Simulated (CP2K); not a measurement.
Runs of CP2K 2026.2 on AlAs. It takes space group F-43m (No. 216, cubic). Conventional cell: a = 5.661 Å, b = 5.661 Å, c = 5.661 Å, α = 90.00°, β = 90.00°, γ = 90.00°. Around As (site symmetry -43m) lie 4 Al at 2.45 Å. Al (site symmetry -43m) has 4 As at 2.45 Å as nearest neighbours. 

```csv
level,gap on the mesh (eV),pressure (GPa)
PBEsol,1.29,2.4
MS2,2.01,1.1
OLYP,1.75,2.3
HLE16,(a),-7.4
LDA,(c),(b)
```

Alike in all rows: task atomic charges; potentials or basis POTENTIAL_UZH As GTH-PBE-q5, Al GTH-PBE-q3; TZVP-MOLOPT-PBE-GTH basis; no spin polarisation; cell as given; k mesh 8 × 8 × 8; smearing fermi-dirac 0.05 eV.

Q: Estimate the missing entries.

A: (a) 2.40; (b) 2.5; (c) 1.27.

Caveats: the potentials were made for another functional, which shifts forces and pressure; the basis of atomic orbitals isn't converged, which shifts pressures, moduli and gaps; the potentials were made for a functional far from this one (some runs).

A k mesh can miss the band edges, and the runs leave out spin-orbit coupling on As.

Runs at the PBE level aren't shown here.

Timing: 5 timed runs behind this (inputs of 2 atoms) took 31 to 78 s of wall time each (median 40 s), on one thread of Arm Neoverse V1. Launch command: `OMP_NUM_THREADS=1 cp2k.psmp -i alas_charges.inp -o alas_charges.out`. The hosts were shared with other jobs.
